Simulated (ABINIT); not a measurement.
# VS (P6_3/mmc) in ABINIT: reference runs

How does VS come out in PBE? The cell is run as given.

Program: ABINIT 10.8.3 (patched build). These are calculated values, not measurements. Logs are shortened: lines on timing, memory, paths and dates and some standing lists are left out, and cuts for length are marked. The log counts tension as positive stress, the text compression.

## 1. The crystal as given

The structure is hexagonal, space group P6_3/mmc (No. 194). Conventional cell: a = 3.340 Å, b = 3.340 Å, c = 5.785 Å, α = 90.00°, β = 90.00°, γ = 120.00°. V (site symmetry -3m) has 6 S at 2.41 Å as nearest neighbours. S (site symmetry -6m2) has 6 V at 2.41 Å as nearest neighbours.

## 2. Single point, PBE, collinear spin, ferromagnetic start

run.abi

```
# Pseudopotentials
pp_dirpath "./"
pseudos "V.GGA_PBE-JTH.xml, S.GGA_PBE-JTH.xml"

# Structure
structure "poscar:POSCAR"
natom 4

# Plane-wave basis
ecut 20.0
pawecutdg 40.0

# k points
kptopt 1
ngkpt 9 9 5
nshiftk 1
shiftk 0.0 0.0 0.0

# Exchange and correlation
ixc 11

# Bands and occupations
nband 24
occopt 3
tsmear 0.05 eV

# Spin
nsppol 2
spinat
     0.0000000000     0.0000000000     2.0000000000
     0.0000000000     0.0000000000     2.0000000000
     0.0000000000     0.0000000000     0.0000000000
     0.0000000000     0.0000000000     0.0000000000

# SCF cycle
nstep 100
tolvrs 1.0e-9

# Output
iomode 3
prtwf 0
prtden 0
prteig 0
prtebands 0
enunit 2
```

POSCAR

```
VS
1.0
    3.3400000000      0.0000000000      0.0000000000
   -1.6700000000      2.8925248486      0.0000000000
    0.0000000000      0.0000000000      5.7850000000
V S
2 2
Direct
    0.0000000000      0.0000000000      0.5000000000  V
    0.0000000000      0.0000000000      0.0000000000  V
    0.6666666667      0.3333333333      0.7500000000  S
    0.3333333333      0.6666666667      0.2500000000  S
```

Potentials or basis: JTH PAW PBE v2.0.

Run with:

```bash
abinit run.abi > log 2>&1
```

run.abo:

```text
.Version 10.8.3 of ABINIT
 Symmetries : space group P6_3/m m c (#194); Bravais hP (primitive hexag.)
================================================================================
 Values of the parameters that define the memory need of the present run
     intxc =       0    ionmov =       0      iscf =      17    lmnmax =      18
     lnmax =       6     mgfft =      48  mpssoang =       3    mqgrid =    3113
     natom =       4  nloc_mem =       2    nspden =       2   nspinor =       1
    nsppol =       2      nsym =      24    n1xccc =       1    ntypat =       2
    occopt =       3   xclevel =       2
       mpw =        1627          nfft =       34992          nkpt =          36
 PAW method is used; the additional fine FFT grid is defined by:
   mgfftf=        64    nfftf =     82944
================================================================================
================================================================================

--------------------------------------------------------------------------------
------------- Echo of variables that govern the present computation ------------
--------------------------------------------------------------------------------
 -outvars: echo values of preprocessed input variables --------
            acell      1.0000000000E+00  1.0000000000E+00  1.0000000000E+00 Bohr
              amu      5.09415000E+01  3.20660000E+01
             ecut      2.00000000E+01 Hartree
           enunit           2
              ixc          11
         kptrlatt        9    0    0      0    9    0      0    0    5
          kptrlen      5.46603282E+01
            natom           4
            nband          24
            ngfft          27      27      48
          ngfftdg          36      36      64
             nkpt          36
           nspden           2
           nsppol           2
            nstep         100
             nsym          24
           ntypat           2
           occopt           3
        pawecutdg      4.00000000E+01 Hartree
         pawxcdev           0
           prtden           0
        prtebands           0
           prteig           0
            prtwf           0
            rprim      6.3116852605E+00  0.0000000000E+00  0.0000000000E+00
                      -3.1558426303E+00  5.4660797762E+00  0.0000000000E+00
                       0.0000000000E+00  0.0000000000E+00  1.0932065638E+01
          spgroup         194
           spinat      0.0000000000E+00  0.0000000000E+00  2.0000000000E+00
                       0.0000000000E+00  0.0000000000E+00  2.0000000000E+00
                       0.0000000000E+00  0.0000000000E+00  0.0000000000E+00
                       0.0000000000E+00  0.0000000000E+00  0.0000000000E+00
           tolvrs      1.00000000E-09
           tsmear      1.83746611E-03 Hartree
            typat      1  1  2  2
           useylm           1
           xangst      0.0000000000E+00  0.0000000000E+00  2.8925000000E+00
                       0.0000000000E+00  0.0000000000E+00 -3.2113200987E-16
                       1.6700000000E+00  9.6417494953E-01  4.3387500000E+00
                       2.2279411845E-16  1.9283498991E+00  1.4462500000E+00
            xcart      0.0000000000E+00  0.0000000000E+00  5.4660328192E+00
                       0.0000000000E+00  0.0000000000E+00 -6.0685154892E-16
                       3.1558426303E+00  1.8220265921E+00  8.1990492288E+00
                       4.2101986634E-16  3.6440531842E+00  2.7330164096E+00
             xred      0.0000000000E+00  0.0000000000E+00  5.0000000000E-01
                       0.0000000000E+00  0.0000000000E+00 -5.5511151231E-17
                       6.6666666667E-01  3.3333333333E-01  7.5000000000E-01
                       3.3333333333E-01  6.6666666667E-01  2.5000000000E-01
            znucl       23.00000   16.00000

================================================================================

 chkinp: Checking input parameters for consistency.

================================================================================
== DATASET  1 ==================================================================

--- !DatasetInfo
iteration_state: {dtset: 1, }
dimensions: {natom: 4, nkpt: 36, mband: 24, nsppol: 2, nspinor: 1, nspden: 2, mpw: 1627, }
cutoff_energies: {ecut:  20.0, pawecutdg:  40.0, }
electrons: {nelect:   3.80000000E+01, charge:   0.00000000E+00, occopt:   3.00000000E+00, tsmear:   1.83746611E-03, }
meta: {optdriver: 0, ionmov: 0, optcell: 0, iscf: 17, paral_kgb: 0, }
[... 137 lines left out ...]
    4      -0.000000000000      0.000000000000      0.000000000000

 cartesian coordinates (angstrom) at end:
    1      0.00000000000000     0.00000000000000     2.89250000000000
    2      0.00000000000000     0.00000000000000    -0.00000000000000
    3      1.67000000000000     0.96417494953333     4.33875000000000
    4      0.00000000000000     1.92834989906667     1.44625000000000

 cartesian forces (hartree/bohr) at end:
    1      0.00000000000000     0.00000000000000    -0.00000000000000
    2      0.00000000000000     0.00000000000000    -0.00000000000000
    3     -0.00000000000000     0.00000000000000    -0.00000000000000
    4      0.00000000000000    -0.00000000000000    -0.00000000000000
 frms,max,avg= 7.3891491E-29 1.4931445E-28   0.000E+00  0.000E+00  0.000E+00 h/b

 cartesian forces (eV/Angstrom) at end:
    1      0.00000000000000     0.00000000000000    -0.00000000000000
    2      0.00000000000000     0.00000000000000    -0.00000000000000
    3     -0.00000000000000     0.00000000000000    -0.00000000000000
    4      0.00000000000000    -0.00000000000000    -0.00000000000000
 frms,max,avg= 3.7996532E-27 7.6780578E-27   0.000E+00  0.000E+00  0.000E+00 e/A
 length scales=  1.000000000000  1.000000000000  1.000000000000 bohr
              =  0.529177210544  0.529177210544  0.529177210544 angstroms
 Fermi (or HOMO) energy (hartree) =   0.40727   Average Vxc (hartree)=  -0.43630
 Magnetization (Bohr magneton)=  8.61748530E-05
 Total spin up =  1.89999569E+01   Total spin down =  1.90000431E+01
 Eigenvalues (hartree) for nkpt=  36  k points, SPIN UP:
 kpt#   1, nband= 24, wtk=  0.00247, kpt=  0.0000  0.0000  0.0000 (reduced coord)
  -1.96849   -1.96753   -1.01415   -1.00715   -1.00715   -1.00613   -1.00613   -1.00444
  -0.19004   -0.12443    0.10388    0.22915    0.22915    0.31148    0.31392    0.33190
   0.33190    0.36718    0.36718    0.36879    0.36879    0.43210    0.43210    0.47761
      occupation numbers for kpt#   1
   1.00000    1.00000    1.00000    1.00000    1.00000    1.00000    1.00000    1.00000
   1.00000    1.00000    1.00000    1.00000    1.00000    1.00000    1.00000    1.00000
   1.00000    1.00000    1.00000    1.00000    1.00000    0.00000    0.00000    0.00000
 prteigrs : prtvol=0 or 1, do not print more k-points.

 Eigenvalues (hartree) for nkpt=  36  k points, SPIN DOWN:
 kpt#   1, nband= 24, wtk=  0.00247, kpt=  0.0000  0.0000  0.0000 (reduced coord)
  -1.96849   -1.96753   -1.01415   -1.00716   -1.00716   -1.00613   -1.00613   -1.00444
  -0.19004   -0.12443    0.10388    0.22915    0.22915    0.31148    0.31392    0.33190
   0.33190    0.36718    0.36718    0.36879    0.36879    0.43210    0.43210    0.47761
      occupation numbers for kpt#   1
   1.00000    1.00000    1.00000    1.00000    1.00000    1.00000    1.00000    1.00000
   1.00000    1.00000    1.00000    1.00000    1.00000    1.00000    1.00000    1.00000
   1.00000    1.00000    1.00000    1.00000    1.00000    0.00000    0.00000    0.00000
 prteigrs : prtvol=0 or 1, do not print more k-points.

 Fermi (or HOMO) energy (eV) =  11.08226   Average Vxc (eV)= -11.87245
 Eigenvalues (   eV  ) for nkpt=  36  k points, SPIN UP:
 kpt#   1, nband= 24, wtk=  0.00247, kpt=  0.0000  0.0000  0.0000 (reduced coord)
 -53.56533  -53.53913  -27.59638  -27.40605  -27.40605  -27.37824  -27.37824  -27.33216
  -5.17115   -3.38583    2.82685    6.23560    6.23560    8.47584    8.54213    9.03133
   9.03133    9.99161    9.99161   10.03528   10.03528   11.75801   11.75801   12.99639
 prteigrs : prtvol=0 or 1, do not print more k-points.

 Eigenvalues (   eV  ) for nkpt=  36  k points, SPIN DOWN:
 kpt#   1, nband= 24, wtk=  0.00247, kpt=  0.0000  0.0000  0.0000 (reduced coord)
 -53.56537  -53.53917  -27.59642  -27.40609  -27.40609  -27.37828  -27.37828  -27.33220
  -5.17115   -3.38583    2.82683    6.23558    6.23558    8.47584    8.54211    9.03133
   9.03133    9.99157    9.99157   10.03524   10.03524   11.75796   11.75796   12.99636
 prteigrs : prtvol=0 or 1, do not print more k-points.

--- !EnergyTerms
iteration_state     : {dtset: 1, }
comment             : Components of total free energy in Hartree
kinetic             :  2.88484490573860E+01
hartree             :  3.64105164097213E+01
xc                  : -1.50837480454491E+01
Ewald energy        : -1.21072534045759E+02
psp_core            :  5.13331213636377E+00
local_psp           : -1.08607934728263E+02
PAW spherical_terms :  9.45840336417973E+00
internal            : -1.64913535851820E+02
'-kT*entropy'       : -1.32349180357872E-03
total_energy        : -1.64914859343624E+02
total_energy_eV     : -4.48756193530097E+03
...

--- !EnergyTermsDC
iteration_state     : {dtset: 1, }
comment             : '"Double-counting" decomposition of free energy'
band_energy         : -1.57904085571509E+01
Ewald energy        : -1.21072534045759E+02
psp_core            :  5.13331213636377E+00
xc_dc               : -3.42239125869879E+01
PAW spherical_terms :  1.04001542646904E+00
internal            : -1.64913527627065E+02
'-kT*entropy'       : -1.32349180357872E-03
total_energy_dc     : -1.64914851118869E+02
total_energy_dc_eV  : -4.48756171149399E+03
...

--- !EnergyTermsWithPAWCore
iteration_state     : {dtset: 1, }
comment             : 'Components of total free energy, including PAW core contributions'
Total energy        : -2.69713960847876E+03
Total energy DC     : -2.69713960025401E+03
Total energy (eV)   : -7.33929076456495E+04
Total energy DC (eV): -7.33929074218425E+04
...

 Cartesian components of stress tensor (hartree/bohr^3)
  sigma(1 1)=  2.91159846E-04  sigma(3 2)=  0.00000000E+00
  sigma(2 2)=  2.91159846E-04  sigma(3 1)=  0.00000000E+00
  sigma(3 3)= -2.45731607E-04  sigma(2 1)=  0.00000000E+00

-Cartesian components of stress tensor (GPa)         [Pressure= -3.3009E+00 GPa]
- sigma(1 1)=  8.56621841E+00  sigma(3 2)=  0.00000000E+00
- sigma(2 2)=  8.56621842E+00  sigma(3 1)=  0.00000000E+00
- sigma(3 3)= -7.22967347E+00  sigma(2 1)=  0.00000000E+00

== END DATASET(S) ==============================================================
================================================================================

 -outvars: echo values of variables after computation  --------
            acell      1.0000000000E+00  1.0000000000E+00  1.0000000000E+00 Bohr
           etotal     -1.6491485112E+02
            fcart      2.1330636051E-29  1.2315248466E-29 -0.0000000000E+00
                       2.1330636051E-29  1.2315248466E-29 -0.0000000000E+00
                      -1.4931445235E-28  1.1083723619E-28 -0.0000000000E+00
                       1.0665318025E-28 -1.3546773313E-28 -0.0000000000E+00
            rprim      6.3116852605E+00  0.0000000000E+00  0.0000000000E+00
                      -3.1558426303E+00  5.4660797762E+00  0.0000000000E+00
                       0.0000000000E+00  0.0000000000E+00  1.0932065638E+01
           strten      2.9115984561E-04  2.9115984600E-04 -2.4573160653E-04
                       0.0000000000E+00  0.0000000000E+00  0.0000000000E+00
           xangst      0.0000000000E+00  0.0000000000E+00  2.8925000000E+00
                       0.0000000000E+00  0.0000000000E+00 -3.2113200987E-16
                       1.6700000000E+00  9.6417494953E-01  4.3387500000E+00
                       2.2279411845E-16  1.9283498991E+00  1.4462500000E+00
             xred      0.0000000000E+00  0.0000000000E+00  5.0000000000E-01
                       0.0000000000E+00  0.0000000000E+00 -5.5511151231E-17
                       6.6666666667E-01  3.3333333333E-01  7.5000000000E-01
                       3.3333333333E-01  6.6666666667E-01  2.5000000000E-01
 Calculation completed.
```

Run time: 2.2 min. Hardware: 1 thread of Arm Neoverse V2, shared host; peak memory 0.21 GiB.

Results:

```yaml
Free_energy: -4487.5617 eV
Pressure: -3.3 GPa
Band_gap_on_the_k_mesh: none (metal or under the smearing width)
Net_moment: 0.00 μB per cell
Valence_electrons_inside_the_program's_atomic_spheres: V 11.25; S 3.67
```

Stress tensor (GPa, compression positive):
```
-8.57  0.00  0.00
 0.00 -8.57  0.00
 0.00  0.00  7.23
```

Levels at points of the mesh, in eV from the Fermi level:
Spin up:
| k point | band 17 | band 18 | band 19 | band 20 | band 21 | band 22 |
| --- | --- | --- | --- | --- | --- | --- |
| (0.00, 0.00, 0.00) | -2.05 | -1.09 | -1.09 | -1.05 | -1.05 | 0.68 |
Spin down:
| k point | band 15 | band 16 | band 17 | band 18 | band 19 | band 20 | band 21 | band 22 | band 23 | band 24 |
| --- | --- | --- | --- | --- | --- | --- | --- | --- | --- | --- |
| (0.00, 0.00, 0.00) | -2.54 | -2.05 | -2.05 | -1.09 | -1.09 | -1.05 | -1.05 | 0.68 | 0.68 | 1.91 |

With open d or f shells a metallic result of PBE can be an artefact of self-interaction; +U or a hybrid may open a gap.
